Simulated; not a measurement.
# Si2Ni (Fm-3m): a series of runs

Aim: see how the results for Si2Ni move with the level of theory and the settings. Levels: revPBE+U, revPBE+D3(BJ)+U, PBEsol+U. Tasks: electric field gradients, optical spectrum, single point.

Everything below comes from runs of the program. Logs are shortened: lines on timing, memory, paths and dates and some standing lists are left out, and cuts for length are marked.

**1. The crystal as given**

The structure is cubic, space group Fm-3m (No. 225). Conventional cell: a = 5.406 Å, b = 5.406 Å, c = 5.406 Å, α = 90.00°, β = 90.00°, γ = 90.00°. Around Ni (site symmetry m-3m) lie 8 Si at 2.34 Å. Si (site symmetry -43m) is surrounded by 4 Ni at 2.34 Å.

**2. Electric field gradients, revPBE+U, collinear spin, ferromagnetic start**

File input.yaml:

```yaml
crystal:
  lattice: { a: 5.406, b: 5.406, c: 5.406, alpha: 90.0, beta: 90.0, gamma: 90.0 }
  space_group: 225
  reduce_to_primitive: true
  atoms:
    - { symbol: Ni, wyckoff: "4a", position: [0.0, 0.0, 0.0], spin: 1.0 }
    - { symbol: Si, wyckoff: "8c", position: [0.25, 0.25, 0.75] }
hamiltonian:
  xc: revpbe
  pseudopotentials: { kind: paw }
  hubbard:
    sites: [{ species: Ni, l: d, u_eff: 3.0 }]
    projectors: atomic
    double_counting: fll
magnetization:
  spin_polarized: true
kpoints:
  mp_grid: { grid: [9, 9, 9] }
scf:
  occupations: { method: fermi_dirac, width: 0.025 }
output:
  forces: true
  stress: true
  eigenvalues: true
  efg: {}
  write_density: true
  write_potential: true
  elf: true
  volumetric_format: npy
```

Potentials or basis: built-in PAW.

Command:

```bash
$ dft run input.yaml --threads 2 --pin off --max-ram 5120MiB --backend cpu --events-out ev --progress --plain --runs-dir out
```

The log of the run:

```text
Warning: RAYON_NUM_THREADS=2 ignored (pool sized by the plan → 2); use --threads N
crystal.space_group: 225 is read as Fm-3m: the typed cell holds Ni4Si8 (Ni 4a, Si 8c). Least distances (Å): Ni–Ni 3.823, Ni–Si 2.341, Si–Si 2.703
crystal.space_group generates its sites in this order, which a site index counts, at these fractional coordinates of the primitive cell where crystal.reduce_to_primitive is true, and else of the cell that is read (crystal.supercell repeats the list replica by replica, and crystal.defects acts on that): 0: Ni [0.000000, 0.000000, 0.000000]; 1: Si [0.750000, 0.750000, 0.750000]; 2: Si [0.250000, 0.250000, 0.250000];
Engine: dft, aarch64-unknown-linux-gnu
Pseudopotentials: kind: paw
Pseudopotential: Ni, paw, valence charge 18, recommended cutoff 420 eV (normal), Ni.paw
Pseudopotential: Si, paw, valence charge 4, recommended cutoff 420 eV (normal), Si.paw
Functional definition: revPBE
  parameter kappa = 1.245
  parameter beta = 0.06672455060314922
  exchange = pbe_x(kappa = kappa, mu = beta*pi^2/3)
  correlation = pbe_c(beta = beta)
Crystal: 3 atoms, lattice volume = 39.497 Å³
Basis set: ecut = 420 eV, 749 PW (Γ), exchange–correlation on 54×54×54 points (8 copies of the dense FFT grid, shifted against one another)
Bands: 18, of which v1, the nominal top of the filled ones, is band 13 counted from 1 (12 counted from 0)
Symmetry: 48 space group operations
Space group: Fm-3m (ITA 225), of the structure as read, at distance tolerance 3.4e-5 Å
Magnetic group: BNS 225.116 (UNI 1618), of the structure as read, at distance tolerance 3.4e-5 Å
k-points: 35 of 729
Non-local potential: Ni, projectors of the file, l = 0: 3, l = 1: 2, l = 2: 3, l = 3: 1
Non-local potential: Si, projectors of the file, l = 0: 2, l = 1: 2, l = 2: 2
PAW form: soft (Blöchl's): semilocal exchange-correlation on the pseudo side does not see the compensation charge
PAW frozen core: Ni, regenerated for the run's functional, and the local potential with it (the file was generated under x = pbe(κ = 0.804, μ = 0.2195149727645171), c = pbe(β = 0.06672455060314922))
PAW frozen core: Si, regenerated for the run's functional, and the local potential with it (the file was generated under x = pbe(κ = 0.804, μ = 0.2195149727645171), c = pbe(β = 0.06672455060314922))
PAW one-centre angular grid: Ni, 590 points (default); XC on 64 Gauss nodes
PAW one-centre angular grid: Si, 110 points (default); XC on 64 Gauss nodes
Initial density: superposition of atomic densities (chi_scale 0.1, normalization cell)
Starting moments: Σ|m| = 1 μB on 1 of 3 sites
Initial wavefunctions: pseudopotential atomic-orbital guess
Functional: x = revpbe(κ = 1.245, μ = 0.2195149727645171), c = pbe(β = 0.06672455060314922)
SCF iter   1: F=—  HF=-7119.872837 eV  |F-HF|=—  |Δ(HF+E_count)|=         —  Δρ=1.13e-1 (↑2.27e-2 ↓1.13e-1)  dr2=6.24e0  dr2_m=1.06e0  M=0.161 μB ∫|m|=0.263 μB  β_m=0.30  ethr=3.10e-3  ⟨swp⟩=6.2  Hψ=6221  notcnv=0
preconditioner: auto → none  [insulator: Δε(μ)=0.098 eV  Ē_g=10.017 eV  σ=0.025 eV  W_gap=0.75  n_scr=14 (ndim 8)  ℏωp=25.1 eV  f_vac=0.000  D(μ)=0.36/eV (n_scr^D=0)  ε∞_Penn≈7.3]
SCF iter   2: F=—  HF=-7120.116671 eV  |F-HF|=—  |Δ(HF+E_count)|=   2.44e-1  Δρ=1.25e-1 (↑1.25e-1 ↓6.75e-2)  dr2=8.96e0  dr2_m=3.47e-1  M=0.139 μB ∫|m|=0.445 μB  β_m=0.30  ethr=3.10e-3  ⟨swp⟩=3.3  Hψ=3342  notcnv=0  defer=50
preconditioner: auto → Kerker (q_TF=auto, 2.545 Å⁻¹)  [metal: Δε(μ)=0.024 eV  Ē_g=8.940 eV  σ=0.025 eV  W_gap=0.23  n_scr=14 (ndim 8)  ℏωp=25.1 eV  f_vac=0.000  D(μ)=0.56/eV (n_scr^D=0)]
spin=Collinear: Kerker preconditioning applied to the charge; magnetization (m = ρ↑ − ρ↓) channel mixes plain (no charge-response kernel on spin).
SCF iter   3: F=—  HF=-7119.284160 eV  |F-HF|=—  |Δ(HF+E_count)|=   8.33e-1  Δρ=4.95e-2 (↑2.00e-2 ↓4.95e-2)  dr2=1.04e0  dr2_m=3.38e-1  M=0.143 μB ∫|m|=0.246 μB  β_m=0.30  ethr=3.10e-3  ⟨swp⟩=2.5  Hψ=3023  notcnv=0  defer=41
SCF iter   4: F=—  HF=-7119.217060 eV  |F-HF|=—  |Δ(HF+E_count)|=   6.71e-2  Δρ=4.16e-2 (↑4.16e-2 ↓6.25e-3)  dr2=6.95e-1  dr2_m=1.32e-1  M=0.175 μB ∫|m|=0.270 μB  β_m=0.30  ethr=3.10e-3  ⟨swp⟩=2.4  Hψ=2427  notcnv=0  defer=48
SCF iter   5: F=—  HF=-7119.169083 eV  |F-HF|=—  |Δ(HF+E_count)|=   4.80e-2  Δρ=1.92e-2 (↑1.92e-2 ↓1.82e-2)  dr2=1.31e-2  dr2_m=1.24e-1  M=0.115 μB ∫|m|=0.213 μB  β_m=0.30  ethr=2.67e-3  ⟨swp⟩=2.0  Hψ=1845  notcnv=0  defer=45
SCF iter   6: F=—  HF=-7119.193968 eV  |F-HF|=—  |Δ(HF+E_count)|=   2.49e-2  Δρ=1.81e-2 (↑1.81e-2 ↓1.40e-2)  dr2=4.80e-3  dr2_m=9.29e-2  M=0.087 μB ∫|m|=0.174 μB  β_m=0.30  ethr=5.02e-5  ⟨swp⟩=2.6  Hψ=2792  notcnv=0  defer=43
SCF iter   7: F=—  HF=-7119.207548 eV  |F-HF|=—  |Δ(HF+E_count)|=   1.36e-2  Δρ=1.57e-2 (↑1.15e-2 ↓1.57e-2)  dr2=6.95e-3  dr2_m=6.65e-2  M=0.068 μB ∫|m|=0.143 μB  β_m=0.30  ethr=1.84e-5  ⟨swp⟩=2.5  Hψ=2192  notcnv=0  defer=43
SCF iter   8: F=—  HF=-7119.215764 eV  |F-HF|=—  |Δ(HF+E_count)|=   8.22e-3  Δρ=1.23e-2 (↑1.23e-2 ↓1.03e-2)  dr2=1.04e-3  dr2_m=4.62e-2  M=0.052 μB ∫|m|=0.119 μB  β_m=0.30  ethr=1.84e-5  ⟨swp⟩=2.0  Hψ=2123  notcnv=0  defer=43
SCF iter   9: F=—  HF=-7119.220947 eV  |F-HF|=—  |Δ(HF+E_count)|=   5.18e-3  Δρ=9.91e-3 (↑9.91e-3 ↓9.12e-3)  dr2=1.63e-4  dr2_m=3.28e-2  M=0.038 μB ∫|m|=0.098 μB  β_m=0.30  ethr=3.99e-6  ⟨swp⟩=1.5  Hψ=1492  notcnv=0  defer=43
SCF iter  10: F=—  HF=-7119.224360 eV  |F-HF|=—  |Δ(HF+E_count)|=   3.41e-3  Δρ=8.41e-3 (↑8.41e-3 ↓7.50e-3)  dr2=2.54e-4  dr2_m=2.29e-2  M=0.027 μB ∫|m|=0.080 μB  β_m=0.30  ethr=6.29e-7  ⟨swp⟩=2.0  Hψ=1933  notcnv=0  defer=43
Mixer restart at iter 10: flushing history
spin-set hold released at iteration 10 (site moments contracting): the magnetisation degrees of freedom join the quasi-Newton model from the next iteration; the mixer history was flushed
SCF iter  11: F=—  HF=-7119.226544 eV  |F-HF|=—  |Δ(HF+E_count)|=   2.18e-3  Δρ=6.86e-3 (↑6.32e-3 ↓6.86e-3)  dr2=6.55e-5  dr2_m=1.57e-2  M=0.020 μB ∫|m|=0.066 μB  β_m=0.52  ethr=6.29e-7  ⟨swp⟩=1.5  Hψ=1753  notcnv=0  defer=42
SCF iter  12: F=—  HF=-7119.233645 eV  |F-HF|=—  |Δ(HF+E_count)|=   7.10e-3  Δρ=6.65e-3 (↑6.65e-3 ↓3.14e-3)  dr2=2.36e-2  dr2_m=1.13e-3  M=0.004 μB ∫|m|=0.020 μB  β_m=0.44  ethr=2.52e-7  ⟨swp⟩=3.9  Hψ=3419  notcnv=0  defer=42
SCF iter  13: F=—  HF=-7119.230576 eV  |F-HF|=—  |Δ(HF+E_count)|=   3.07e-3  Δρ=4.02e-4 (↑4.02e-4 ↓3.22e-4)  dr2=9.79e-6  dr2_m=4.66e-5  M=-0.002 μB ∫|m|=0.003 μB  β_m=0.64  ethr=2.52e-7  ⟨swp⟩=3.3  Hψ=3183  notcnv=0  defer=45
SCF iter  14: F=—  HF=-7119.230668 eV  |F-HF|=—  |Δ(HF+E_count)|=   9.19e-5  Δρ=1.39e-4 (↑1.39e-4 ↓1.08e-4)  dr2=2.68e-7  dr2_m=5.47e-6  M=-0.000 μB ∫|m|=0.003 μB  β_m=0.82  ethr=3.77e-8  ⟨swp⟩=2.4  Hψ=2199  notcnv=0  defer=43
SCF iter  15: F=—  HF=-7119.230683 eV  |F-HF|=—  |Δ(HF+E_count)|=   1.56e-5  Δρ=1.01e-4 (↑1.01e-4 ↓7.82e-5)  dr2=8.11e-6  dr2_m=1.36e-7  M=-0.000 μB ∫|m|=0.001 μB  β_m=0.90  ethr=3.85e-10  ⟨swp⟩=12.8  Hψ=10900  notcnv=0
iter 16 did not close the SCF: its close was put off for a magnetic moment that had not settled (scf_convergence_deferred on its scf_iter line)
SCF iter  16: F=-7119.230683 eV  HF=-7119.230683 eV  |F-HF|=4.31e-9  |Δ(HF+E_count)|=   6.39e-7  Δρ=1.02e-5 (↑2.41e-6 ↓1.02e-5)  dr2=3.02e-8  dr2_m=8.83e-9  M=0.000 μB ∫|m|=0.000 μB  β_m=0.95  ethr=3.85e-10  ⟨swp⟩=7.0  Hψ=8492  notcnv=0
iter 17 did not close the SCF: its close was put off for a magnetic moment that had not settled (scf_convergence_deferred on its scf_iter line)
SCF iter  17: F=-7119.230683 eV  HF=-7119.230683 eV  |F-HF|=2.26e-9  |Δ(HF+E_count)|=   1.07e-8  Δρ=2.24e-6 (↑1.86e-6 ↓2.24e-6)  dr2=3.35e-9  dr2_m=2.97e-10  M=0.000 μB ∫|m|=0.000 μB  β_m=0.98  ethr=1.16e-10  ⟨swp⟩=5.3  Hψ=6761  notcnv=0
SCF iter  18: F=-7119.230683 eV  HF=-7119.230683 eV  |F-HF|=1.09e-11  |Δ(HF+E_count)|=  8.13e-10  Δρ=2.61e-7 (↑2.61e-7 ↓8.03e-8)  dr2=2.24e-11  dr2_m=7.40e-12  M=0.000 μB ∫|m|=0.000 μB  ethr=1.29e-11  ⟨swp⟩=4.9  Hψ=6335  notcnv=0
SCF 1 converged in 18 iterations: F = -7119.230683 eV  dr2 = 2.24e-11
WARN: the starting moments were not kept: the SCF closed with an absolute magnetisation of 3.3e-6 μB, where they sum to 1 μB in size (1 site). That is at most 0.1 of that sum. Measured as dr2_m measures the in/out step, that magnetisation stands 4.2e-12 eV from none, at or under the dr2_threshold of 1.0e-7 eV: it is no larger than a step whose dr2_m would equal this threshold. The system may hold no moment; this SCF shows only that its start led to no more than that. To try another start: raise the starting moments (crystal.atoms[].spin, magnetization.per_species, magnetization.initial_magnetization, or on a non-collinear deck that types none of these the spinor_matrix: blocks that start its atoms; where the total moment is fixed, keep their sum and leave initial_magnetization as it is; typed ones take the place of any that the run laid by itself, positive ones on a crystal's lanthanoids without a Hubbard term where scf.initial_density.shell_occupations: [] is typed) or, if the notice of its spin-set hold's release reads "site moments contracting" or "site moments show no strong build", lengthen the hold (scf.mixing.spin_hold: { on: { confirm: 4 } }). Each may lead to a state that holds a moment. A second SCF, from the converged charge density, with the starting moments and any scf.initial_density.shell_occupations laid on it anew, would have followed, and was not run: the deck does not ask for one (magnetization.retry_lost_moments is false, the default). To let it run, set magnetization.retry_lost_moments: true and run the deck again, where that key's refused combinations let it; where memory then withholds it, that run's warning says so.
SCF converged after 18 iterations
Magnetization: 0.0000 μB (13.0000 up, 13.0000 down)
Absolute magnetization: 0.0000 μB (∫|ρ↑−ρ↓|, with the PAW one-centre terms)
Spin contamination: 0.0000 ħ² per cell (⟨S²⟩ above its minimum at these occupations)
Per-site moments (μB) at R_I (Å): [(6.503975534982882e-7, 0.9656074999021016), (-4.343981874454739e-8, 0.9656074999021016), (-4.343981870668407e-8, 0.9656074999021016)]
Free energy (F): -7119.230683 eV
Harris-Foulkes:  -7119.230683 eV  (|F-HF|=1.09e-11)
Internal energy: -7119.229356 eV  (E = F + TS)
E sigma→0 (E₀):  -7119.230019 eV
Entropy (-TS):   -0.001327 eV (-0.442 meV/atom)
Fermi energy:    13.359900 eV
--- Per-component energies (eV) ---
  E_band       = -343.535997
  E_kinetic    = 371.633240
  E_local      = -4920.401272  (includes V_loc(G=0)·N_el)
  E_nonlocal   = 682.475974
  E_hartree    = 2135.483203
  E_xc         = -199.246383
  E_vxc        = -208.107003  (∫ρ·V_xc dr)
  E_hubbard    = 1.047131  (on-site DFT+U / exact-exchange correction)
  E_vhub       = -11.762880  (the Hubbard potential's part of the band-sum identity)
  E_paw        = -2662.303499  (= ΣΔE_a)
  E_vpaw       = -528.341251  (= ΣTr[D̂ρ^β])
  E_aug_tail   = 0.000518  (compensation charges beyond the density's cutoff)
  E_ewald      = -2527.848854
  E_core_change = -0.069413  (= ΣΔE_core)
  E_smearing   = -0.001327  (= −TS)
  E_closure    = -0.000000  (closes the sum)
  Σ components = -7119.230683   (vs F -7119.230683, Δ=0.00e0)
--- Forces (eV/Å), atoms counted from 1 ---
  atom   1  Ni     0.00000000     0.00000000     0.00000000
  atom   2  Si     0.00000000    -0.00000000     0.00000000
  atom   3  Si    -0.00000000     0.00000000    -0.00000000
  max |Σ_I F_I| component: 3.70e-17 eV/Å
--- Stress (GPa, compression-positive) ---
        4.952798       0.000000       0.000000
        0.000000       4.952798       0.000000
       -0.000000       0.000000       4.952798
  P = ⅓ Tr σ = 4.9528 GPa (49.528 kbar)
--- PAW observables at the nuclei: V_zz in 10²¹ V/m², potentials from the cell's mean, atoms counted from 1 ---
  atom   1  Ni V_zz =    +0.000000   η = 0.0000   by run symmetry: forbidden
            electrostatic potential = -3571.879453 V   contact ρ = 130469.765459 e/Å³   contact ρ_s (e/Å³): all electrons -0.000012, valence -0.000009
  atom   2  Si V_zz =    +0.000000   η = 0.0000   by run symmetry: forbidden
            electrostatic potential = -1363.652631 V   contact ρ = 12820.858229 e/Å³   contact ρ_s (e/Å³): all electrons +0.000002, valence +0.000002
  atom   3  Si V_zz =    +0.000000   η = 0.0000   by run symmetry: forbidden
            electrostatic potential = -1363.652631 V   contact ρ = 12820.858229 e/Å³   contact ρ_s (e/Å³): all electrons +0.000002, valence +0.000002
--- Band table (eV; the first three rows and the last of 70) ---
  k-point 0 ↑: bands = ["-90.6245", "-50.9872", "-50.9872", "-50.9872", "-0.5288", "7.5356", "7.5356", "7.5356", "9.0903", "9.0903", "13.0636", "15.0756", "15.0756", "15.0756", "15.6601", "15.6601", "15.6601", "18.0355"]
  k-point 1 ↑: bands = ["-90.6245", "-50.9873", "-50.9872", "-50.9872", "-0.3460", "7.2189", "7.5985", "7.5985", "9.0592", "9.0592", "12.6034", "13.9738", "14.3329", "14.3329", "16.3441", "16.3441", "17.3169", "17.5446"]
  k-point 2 ↑: bands = ["-90.6246", "-50.9876", "-50.9872", "-50.9872", "0.1938", "6.3607", "7.7478", "7.7478", "9.0242", "9.0242", "11.0183", "13.4261", "13.4261", "14.3197", "15.9879", "15.9879", "16.9880", "18.4192"]
  k-point 34 ↓: bands = ["-90.6246", "-50.9879", "-50.9878", "-50.9875", "3.7602", "4.4794", "6.3643", "6.5831", "8.9389", "9.1007", "9.4008", "9.5701", "10.5457", "15.0768", "15.9057", "17.7314", "19.4020", "21.3363"]
Occupation matrices written to <dir>
```

It took 5.8 s on 2 threads of Arm Neoverse V1, shared host; peak memory 0.41 GiB.

What came out:

* Free energy: -7119.2307 eV
* Pressure: 5.0 GPa
* Band gap on the k mesh: none (metal or under the smearing width)
* Net moment: 0.00 μB per cell
* Absolute moment: 0.00 μB per cell

Eigenvalues of the final occupation matrices:
```
  site  spin  trace               eigenvalues
site 1     1   4.62  0.90 0.90 0.90 0.95 0.95
site 1     2   4.62  0.90 0.90 0.90 0.95 0.95
```

Caveat: the magnetic or orbital state may not be the lowest; the PAW data sets come from PBE, with cores solved anew for the run's functional, which leaves a small shift of forces and pressure; the U is typed as a test and isn't derived for this compound; the starting moments weren't kept. The state reached can hang on the start; a lower one may exist.

**3. Electric field gradients, revPBE+U, collinear spin, ferromagnetic start**

File input.yaml:

```yaml
crystal:
  lattice:
    - [0.0, 2.703, 2.703]
    - [2.703, 0.0, 2.703]
    - [2.703, 2.703, 0.0]
  atoms:
    - { symbol: Ni, position: [0.0, 0.0, 0.0], spin: 1.0 }
    - { symbol: Si, position: [0.75, 0.75, 0.75] }
    - { symbol: Si, position: [0.25, 0.25, 0.25] }
hamiltonian:
  xc: revpbe
  pseudopotentials: { kind: paw }
  hubbard:
    sites: [{ species: Ni, l: d, u_eff: 3.0 }]
    projectors: atomic
    double_counting: fll
magnetization:
  spin_polarized: true
kpoints:
  mp_grid: { grid: [9, 9, 9] }
scf:
  occupations: { method: fermi_dirac, width: 0.025 }
output:
  forces: true
  stress: true
  eigenvalues: true
  efg: {}
```

Potentials or basis: built-in PAW.

Command:

```bash
$ dft run input.yaml --threads 2 --pin off --max-ram 5120MiB --backend cpu --events-out ev --progress --plain --runs-dir out
```

The log of the run:

```text
Warning: RAYON_NUM_THREADS=2 ignored (pool sized by the plan → 2); use --threads N
Engine: dft, aarch64-unknown-linux-gnu
Pseudopotentials: kind: paw
Pseudopotential: Ni, paw, valence charge 18, recommended cutoff 420 eV (normal), Ni.paw
Pseudopotential: Si, paw, valence charge 4, recommended cutoff 420 eV (normal), Si.paw
Functional definition: revPBE
  parameter kappa = 1.245
  parameter beta = 0.06672455060314922
  exchange = pbe_x(kappa = kappa, mu = beta*pi^2/3)
  correlation = pbe_c(beta = beta)
Crystal: 3 atoms, lattice volume = 39.497 Å³
[... 78 lines left out ...]
  max |Σ_I F_I| component: 6.48e-17 eV/Å
--- Stress (GPa, compression-positive) ---
        4.952790      -0.000000      -0.000000
       -0.000000       4.952790       0.000000
        0.000000      -0.000000       4.952790
  P = ⅓ Tr σ = 4.9528 GPa (49.528 kbar)
--- PAW observables at the nuclei: V_zz in 10²¹ V/m², potentials from the cell's mean, atoms counted from 1 ---
  atom   1  Ni V_zz =    +0.000000   η = 0.0000   by run symmetry: forbidden
            electrostatic potential = -3571.879450 V   contact ρ = 130469.765471 e/Å³   contact ρ_s (e/Å³): all electrons -0.000012, valence -0.000008
  atom   2  Si V_zz =    +0.000000   η = 0.0000   by run symmetry: forbidden
            electrostatic potential = -1363.652631 V   contact ρ = 12820.858229 e/Å³   contact ρ_s (e/Å³): all electrons +0.000002, valence +0.000002
  atom   3  Si V_zz =    -0.000000   η = 0.0000   by run symmetry: forbidden
            electrostatic potential = -1363.652631 V   contact ρ = 12820.858229 e/Å³   contact ρ_s (e/Å³): all electrons +0.000002, valence +0.000002
--- Band table (eV; the first three rows and the last of 70) ---
  k-point 0 ↑: bands = ["-90.6245", "-50.9872", "-50.9872", "-50.9872", "-0.5288", "7.5356", "7.5356", "7.5356", "9.0903", "9.0903", "13.0636", "15.0756", "15.0756", "15.0756", "15.6601", "15.6601", "15.6601", "18.0355"]
  k-point 1 ↑: bands = ["-90.6245", "-50.9873", "-50.9872", "-50.9872", "-0.3460", "7.2189", "7.5985", "7.5985", "9.0592", "9.0592", "12.6034", "13.9738", "14.3329", "14.3329", "16.3441", "16.3441", "17.3169", "17.5446"]
  k-point 2 ↑: bands = ["-90.6246", "-50.9876", "-50.9872", "-50.9872", "0.1938", "6.3607", "7.7478", "7.7478", "9.0242", "9.0242", "11.0183", "13.4261", "13.4261", "14.3197", "15.9879", "15.9879", "16.9880", "18.4192"]
  k-point 34 ↓: bands = ["-90.6246", "-50.9879", "-50.9878", "-50.9875", "3.7602", "4.4794", "6.3643", "6.5831", "8.9389", "9.1007", "9.4008", "9.5701", "10.5457", "15.0768", "15.9057", "17.7314", "19.4020", "21.3363"]
Occupation matrices written to <dir>
```

It took 5 s on 2 threads of Arm Neoverse V1, shared host; peak memory 0.41 GiB.

Results:

* Free energy: -7119.2307 eV
* Pressure: 5.0 GPa
* Band gap on the k mesh: none (metal or under the smearing width)
* Net moment: 0.00 μB per cell
* Absolute moment: 0.00 μB per cell

Levels at points of the mesh, in eV from the Fermi level:
Spin up:
```
           k point  band 9  band 10  band 11  band 12  band 13  band 14  band 15  band 16  band 17  band 18
(0.00, 0.00, 0.00)   -4.27    -4.27    -0.30     1.72     1.72     1.72     2.30     2.30     2.30     4.68
```
Spin down:
```csv
k point,band 11,band 12,band 13,band 14,band 15,band 16
"(0.00, 0.00, 0.00)",-0.30,1.72,1.72,1.72,2.30,2.30
```

Eigenvalues of the final occupation matrices:
| site | spin | trace | eigenvalues |
| --- | --- | --- | --- |
| site 1 | 1 | 4.62 | 0.90 0.90 0.90 0.95 0.95 |
| site 1 | 2 | 4.62 | 0.90 0.90 0.90 0.95 0.95 |

Caveat: the magnetic or orbital state may not be the lowest; the PAW data sets come from PBE, with cores solved anew for the run's functional, which leaves a small shift of forces and pressure; the U is typed as a test and isn't derived for this compound; the starting moments weren't kept. The state reached can hang on the start; a lower one may exist.

(Continued in part 2 of 2.)
